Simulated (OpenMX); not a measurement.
# AlN (P6_3mc) in OpenMX: further runs

Runs on AlN. Level: PBE. Tasks: band structure, single point, equation of state.

All numbers are computed with OpenMX 3.8.5; they aren't measurements. Logs are shortened: lines on timing, memory, paths and dates and some standing lists are left out, and cuts for length are marked.

**The experiment to reproduce.**

From “Self-assembly of well-separated AlN nanowires directly on sputtered metallic TiN films”, 2019, arxiv:1910.07391, for a bulk crystal of AlN at 10 K: band gap 6.034 eV (an exciton energy, a little under the gap).

How close the calculation comes is told below.

### 1 Starting point

Symmetry: P6_3mc, No. 186, hexagonal system. The conventional cell has a = 3.113 Å, b = 3.113 Å, c = 4.981 Å, α = 90.00°, β = 90.00°, γ = 120.00°. Around Al (site symmetry 3m) lie 4 N at 1.89 Å. N (site symmetry 3m) has 4 Al at 1.89 Å as nearest neighbours.

### 2 Band structure, PBE

File AlN.dat:

```
System.CurrrentDirectory             ./
System.Name                          AlN
DATA.PATH                            ./DFT_DATA13
level.of.stdout                      1
level.of.fileout                     1
Species.Number                       2
<Definition.of.Atomic.Species
  Al  Al7.0-s2p1d1           Al_PBE13
  N   N6.0-s2p2              N_PBE13
Definition.of.Atomic.Species>

Atoms.Number                         4
Atoms.SpeciesAndCoordinates.Unit     FRAC
<Atoms.SpeciesAndCoordinates
    1  Al    0.6666666667    0.3333333333    0.5000000000   1.500  1.500
    2  Al    0.3333333333    0.6666666667    0.0000000000   1.500  1.500
    3  N     0.6666666667    0.3333333333    0.8800000000   2.500  2.500
    4  N     0.3333333333    0.6666666667    0.3800000000   2.500  2.500
Atoms.SpeciesAndCoordinates>

Atoms.UnitVectors.Unit               Ang
<Atoms.UnitVectors
     3.1130000000    0.0000000000    0.0000000000
    -1.5565000000    2.6959370820    0.0000000000
     0.0000000000    0.0000000000    4.9810000000
Atoms.UnitVectors>

scf.XcType                           GGA-PBE
scf.SpinPolarization                 off
scf.ElectronicTemperature            580.226
scf.energycutoff                     400.0
scf.maxIter                          100
scf.EigenvalueSolver                 band
scf.Kgrid                            11 11 7
scf.Mixing.Type                      rmm-diisk
scf.Init.Mixing.Weight               0.05
scf.Min.Mixing.Weight                0.001
scf.Max.Mixing.Weight                0.3
scf.Mixing.History                   25
scf.Mixing.StartPulay                8
scf.criterion                        1.0e-8
scf.stress.tensor                    on
MD.Type                              nomd
Band.dispersion                      on
Band.Nkpath                          9
<Band.kpath
   17   0.000000  0.000000  0.000000    0.500000  0.000000  0.000000  G M
   10   0.500000  0.000000  0.000000    0.333333  0.333333  0.000000  M K
   20   0.333333  0.333333  0.000000    0.000000  0.000000  0.000000  K G
    9   0.000000  0.000000  0.000000    0.000000  0.000000  0.500000  G A
   17   0.000000  0.000000  0.500000    0.500000  0.000000  0.500000  A L
   10   0.500000  0.000000  0.500000    0.333333  0.333333  0.500000  L H
   20   0.333333  0.333333  0.500000    0.000000  0.000000  0.500000  H A
    9   0.500000  0.000000  0.500000    0.500000  0.000000  0.000000  L M
    9   0.333333  0.333333  0.000000    0.333333  0.333333  0.500000  K H
Band.kpath>
```

Potentials or basis: OpenMX 2013 PBE set, Al7.0-s2p1d1, N6.0-s2p2, grid cutoff 400 Ry.

On the command line:

```bash
> openmx AlN.dat -nt 1 > AlN.std
```

AlN.out:

```text
Required cutoff energy (Ryd) for 3D-grids = 400.0000
      Used cutoff energy (Ryd) for 3D-grids = 389.3880, 389.3880, 401.0250
  Num. of grids of a-, b-, and c-axes = 32, 32, 60

  Num.Grid1.    32
  Num.Grid2.    32
  Num.Grid3.    60

  Cell_Volume =    282.099243889140 (Bohr^3)
  GridVol     =      0.004591459048 (Bohr^3)
  Cell vectors (bohr) of the grid cell (gtv)
    gtv_a =  0.183834906326,  0.000000000000,  0.000000000000
    gtv_b = -0.091917453163,  0.159205698982,  0.000000000000
    gtv_c =  0.000000000000,  0.000000000000,  0.156878752485
    |gtv_a| =  0.183834906326
    |gtv_b| =  0.183834906327
    |gtv_c| =  0.156878752485

***********************************************************

***********************************************************
                  SCF history at MD= 1
***********************************************************

   SCF=   1  NormRD=  1.000000000000  Uele= -9.157951938144
   SCF=   2  NormRD=  3.218379288096  Uele= -8.976205124709
   SCF=   3  NormRD=  3.185358280886  Uele= -8.964440949210
   SCF=   4  NormRD=  1.634864012421  Uele= -8.410489512458
   SCF=   5  NormRD=  0.752212631230  Uele= -8.044657646037
   SCF=   6  NormRD=  0.504663064747  Uele= -7.916668564866
   SCF=   7  NormRD=  0.370373096457  Uele= -7.868239167198
   SCF=   8  NormRD=  0.270212621718  Uele= -7.845821404605
   SCF=   9  NormRD=  0.026145864132  Uele= -7.812126233161
   SCF=  10  NormRD=  0.003790437819  Uele= -7.804650036318
   SCF=  11  NormRD=  0.000543042074  Uele= -7.804072948866
   SCF=  12  NormRD=  0.000031170424  Uele= -7.804268425506
   SCF=  13  NormRD=  0.000001990146  Uele= -7.804258597554
   SCF=  14  NormRD=  0.000000981811  Uele= -7.804258242516
   SCF=  15  NormRD=  0.000000324361  Uele= -7.804258011927
   SCF=  16  NormRD=  0.000000093249  Uele= -7.804257930841
   SCF=  17  NormRD=  0.000000004332  Uele= -7.804257899639
   SCF=  18  NormRD=  0.000000000201  Uele= -7.804257898048

***********************************************************
        Total energy (Hartree) at MD = 1
***********************************************************

  Uele.         -7.804257898048

  Ukin.         16.900999030658
  UH0.        -480.861783512756
  UH1.           0.099672618821
  Una.         -17.439778231546
  Unl.           0.509414959499
  Uxc0.         -4.016361403656
  Uxc1.         -4.016361403656
  Ucore.       463.645038214650
  Uhub.          0.000000000000
  Ucs.           0.000000000000
  Uzs.           0.000000000000
  Uzo.           0.000000000000
  Uef.           0.000000000000
  UvdW           0.000000000000
  Utot.        -25.179159727986

  Note:
[... 19 lines left out ...]
  (see also PRB 72, 045121(2005) for the energy contributions)

  Chemical potential (Hartree)      -0.234375000000

***********************************************************
           Eigenvalues (Hartree) of SCF KS-eq.
***********************************************************

   Chemical Potential (Hatree) =  -0.23437500000000
   Number of States            =  16.00000000000000
   Eigenvalues
              Up-spin           Down-spin

   kloop=0
   k1=  -0.45454 k2=  -0.45455 k3=  -0.42857

    1   -0.76936560071210  -0.76936560071210
    2   -0.76403998207482  -0.76403998207482
    3   -0.50144052310643  -0.50144052310643
    4   -0.49248643281145  -0.49248643281145
    5   -0.37686755525954  -0.37686755525954
    6   -0.36190807719023  -0.36190807719023
    7   -0.34272428793261  -0.34272428793261
    8   -0.32847309770436  -0.32847309770436
    9   -0.08996769941965  -0.08996769941965
   10   -0.07003217175232  -0.07003217175232
   11    0.06167287973506   0.06167287973506
   12    0.08634423491339   0.08634423491339
   13    0.13192162478245   0.13192162478245
   14    0.15744874818962   0.15744874818962
   [... 22 higher levels ...]

   kloop=1
   k1=  -0.45454 k2=  -0.45455 k3=  -0.28571

    1   -0.77434822885675  -0.77434822885675
    2   -0.75952381767701  -0.75952381767701
    3   -0.50182030407204  -0.50182030407204
    4   -0.47582559943414  -0.47582559943414
    5   -0.39196331403442  -0.39196331403442
    6   -0.36354388559903  -0.36354388559903
    7   -0.34893432509585  -0.34893432509585
    8   -0.32969115445651  -0.32969115445651
    9   -0.09591947021258  -0.09591947021258
   10   -0.05580077248644  -0.05580077248644
   11    0.06181488178476   0.06181488178476
   12    0.09784266560860   0.09784266560860
   13    0.11776827594540   0.11776827594540
   14    0.17181666569412   0.17181666569412
   [... 22 higher levels ...]

   [... 421 further k-points ...]

   kloop=423
   k1=   0.00000 k2=  -0.00000 k3=   0.00000

    1   -0.85482225805502  -0.85482225805502
    2   -0.77372278744612  -0.77372278744612
    3   -0.51555058808366  -0.51555058808366
    4   -0.32515962281685  -0.32515962281685
    5   -0.32506810757419  -0.32506810757419
    6   -0.30188773724659  -0.30188773724659
    7   -0.30179008964014  -0.30179008964014
    8   -0.29338976838121  -0.29338976838121
    9   -0.11391409440696  -0.11391409440696
   10   -0.02535192994622  -0.02535192994622
   11    0.12645509738901   0.12645509738901
   12    0.13332709757606   0.13332709757606
   13    0.13368228350518   0.13368228350518
   14    0.21455289867800   0.21455289867800
   [... 22 higher levels ...]

***********************************************************
                   Mulliken populations
***********************************************************

  Total spin moment (muB)   0.000000000

                    Up spin      Down spin     Sum           Diff
      1   Al      1.114309045  1.114309045   2.228618089   0.000000000
      2   Al      1.114309045  1.114309045   2.228618089   0.000000000
      3    N      2.885690955  2.885690955   5.771381911   0.000000000
      4    N      2.885690955  2.885690955   5.771381911   0.000000000

 Sum of MulP: up   =     8.00000 down          =     8.00000
              total=    16.00000 ideal(neutral)=    16.00000

  Decomposed Mulliken populations

    1   Al          Up spin      Down spin     Sum           Diff
            multiple
  s           0    0.257312925  0.257312925   0.514625849   0.000000000
   sum over m      0.257312925  0.257312925   0.514625849   0.000000000
  s           1    0.023744697  0.023744697   0.047489394   0.000000000
   sum over m      0.023744697  0.023744697   0.047489394   0.000000000
   sum over m+mul  0.281057621  0.281057621   0.562115243   0.000000000
  px          0    0.190797768  0.190797768   0.381595536   0.000000000
  py          0    0.190700378  0.190700378   0.381400756   0.000000000
  pz          0    0.182530000  0.182530000   0.365060000   0.000000000
   sum over m      0.564028146  0.564028146   1.128056292   0.000000000
   sum over m+mul  0.564028146  0.564028146   1.128056292   0.000000000
  d3z^2-r^2   0    0.064305587  0.064305587   0.128611174   0.000000000
  dx^2-y^2    0    0.057000635  0.057000635   0.114001270   0.000000000
  dxy         0    0.057012631  0.057012631   0.114025262   0.000000000
  dxz         0    0.045460425  0.045460425   0.090920851   0.000000000
  dyz         0    0.045443999  0.045443999   0.090887997   0.000000000
   sum over m      0.269223277  0.269223277   0.538446554   0.000000000
   sum over m+mul  0.269223277  0.269223277   0.538446554   0.000000000

    2   Al          Up spin      Down spin     Sum           Diff
            multiple
  s           0    0.257312925  0.257312925   0.514625849   0.000000000
   sum over m      0.257312925  0.257312925   0.514625849   0.000000000
  s           1    0.023744697  0.023744697   0.047489394   0.000000000
   sum over m      0.023744697  0.023744697   0.047489394   0.000000000
   sum over m+mul  0.281057621  0.281057621   0.562115243   0.000000000
  px          0    0.190797768  0.190797768   0.381595536   0.000000000
  py          0    0.190700378  0.190700378   0.381400756   0.000000000
  pz          0    0.182530000  0.182530000   0.365060000   0.000000000
   sum over m      0.564028146  0.564028146   1.128056292   0.000000000
   sum over m+mul  0.564028146  0.564028146   1.128056292   0.000000000
  d3z^2-r^2   0    0.064305587  0.064305587   0.128611174   0.000000000
  dx^2-y^2    0    0.057000635  0.057000635   0.114001270   0.000000000
  dxy         0    0.057012631  0.057012631   0.114025262   0.000000000
  dxz         0    0.045460425  0.045460425   0.090920851   0.000000000
  dyz         0    0.045443999  0.045443999   0.090887997   0.000000000
   sum over m      0.269223277  0.269223277   0.538446554   0.000000000
   sum over m+mul  0.269223277  0.269223277   0.538446554   0.000000000

    3    N          Up spin      Down spin     Sum           Diff
            multiple
  s           0    0.805722442  0.805722442   1.611444885   0.000000000
   sum over m      0.805722442  0.805722442   1.611444885   0.000000000
  s           1    0.001925471  0.001925471   0.003850942   0.000000000
   sum over m      0.001925471  0.001925471   0.003850942   0.000000000
   sum over m+mul  0.807647913  0.807647913   1.615295826   0.000000000
  px          0    0.698183985  0.698183985   1.396367969   0.000000000
  py          0    0.698061145  0.698061145   1.396122290   0.000000000
  pz          0    0.699134603  0.699134603   1.398269205   0.000000000
   sum over m      2.095379732  2.095379732   4.190759465   0.000000000
  px          1   -0.005050396 -0.005050396  -0.010100792   0.000000000
  py          1   -0.005056690 -0.005056690  -0.010113380   0.000000000
  pz          1   -0.007229604 -0.007229604  -0.014459208   0.000000000
   sum over m     -0.017336690 -0.017336690  -0.034673380   0.000000000
   sum over m+mul  2.078043042  2.078043042   4.156086085   0.000000000

    4    N          Up spin      Down spin     Sum           Diff
            multiple
  s           0    0.805722442  0.805722442   1.611444885   0.000000000
   sum over m      0.805722442  0.805722442   1.611444885   0.000000000
  s           1    0.001925471  0.001925471   0.003850942   0.000000000
   sum over m      0.001925471  0.001925471   0.003850942   0.000000000
   sum over m+mul  0.807647913  0.807647913   1.615295826   0.000000000
  px          0    0.698183985  0.698183985   1.396367969   0.000000000
  py          0    0.698061145  0.698061145   1.396122290   0.000000000
  pz          0    0.699134603  0.699134603   1.398269205   0.000000000
   sum over m      2.095379732  2.095379732   4.190759465   0.000000000
  px          1   -0.005050396 -0.005050396  -0.010100792   0.000000000
  py          1   -0.005056690 -0.005056690  -0.010113380   0.000000000
  pz          1   -0.007229604 -0.007229604  -0.014459208   0.000000000
   sum over m     -0.017336690 -0.017336690  -0.034673380   0.000000000
   sum over m+mul  2.078043042  2.078043042   4.156086085   0.000000000

***********************************************************
       xyz-coordinates (Ang) and forces (Hartree/Bohr)
***********************************************************

<coordinates.forces
  4
    1    Al     1.55650   0.89865   2.49050   0.000024163691  0.000253302290 -0.001866071667
    2    Al    -0.00000   1.79729   0.00000  -0.000024164927 -0.000253301645 -0.001866071667
    3     N     1.55650   0.89865   4.38328   0.000039178235  0.000187912216  0.001855369160
    4     N    -0.00000   1.79729   1.89278  -0.000039177000 -0.000187912860  0.001855369160
coordinates.forces>

***********************************************************
       Fractional coordinates of the final structure
***********************************************************

     1     Al     0.66666666670000   0.33333333330000   0.50000000000000
     2     Al     0.33333333330000   0.66666666670000   0.00000000000000
     3      N     0.66666666670000   0.33333333330000   0.88000000000000
     4      N     0.33333333330000   0.66666666670000   0.38000000000000
```

Wall time 86 s (1 thread of Arm Neoverse V2, shared host); peak memory 0.68 GiB.

What came out:

```yaml
Free_energy: -685.1598 eV
Pressure: 4.2 GPa
Largest_force: 0.097 eV/Å
Band_gap_on_the_k_mesh: 4.88 eV, direct
Band_gap_along_the_path: 4.88 eV, direct
Mulliken_charges: Al +0.77; N -0.77 e
```

Forces on the atoms (eV/Å):
```
Al   0.001  0.013 -0.096
Al  -0.001 -0.013 -0.096
N    0.002  0.010  0.095
N   -0.002 -0.010  0.095
```

Levels at the corners of the path, in eV from the valence-band top:
| point | band 6 | band 7 | band 8 | band 9 | band 10 | band 11 |
| --- | --- | --- | --- | --- | --- | --- |
| Γ | -0.23 | -0.23 | 0.00 | 4.88 | 7.29 | 11.42 |
| M | -2.12 | -1.82 | -0.68 | 5.86 | 5.95 | 9.45 |
| K | -2.46 | -2.44 | -2.44 | 5.20 | 8.52 | 10.04 |
| Γ | -0.23 | -0.23 | 0.00 | 4.88 | 7.29 | 11.42 |
| A | -0.55 | -0.55 | -0.55 | 7.20 | 7.20 | 11.08 |
| L | -1.48 | -1.40 | -1.40 | 5.48 | 5.48 | 9.87 |
| H | -3.86 | -0.82 | -0.82 | 7.64 | 7.64 | 8.20 |
| A|L | -0.55 | -0.55 | -0.55 | 7.20 | 7.20 | 11.08 |
| M|K | -2.12 | -1.82 | -0.68 | 5.86 | 5.95 | 9.45 |
| H | -3.86 | -0.82 | -0.82 | 7.64 | 7.64 | 8.20 |

Caveat: Mulliken charges move with the basis; the basis of atomic orbitals isn't converged, which shifts pressures, moduli and gaps.

[end of part 1 of 2]
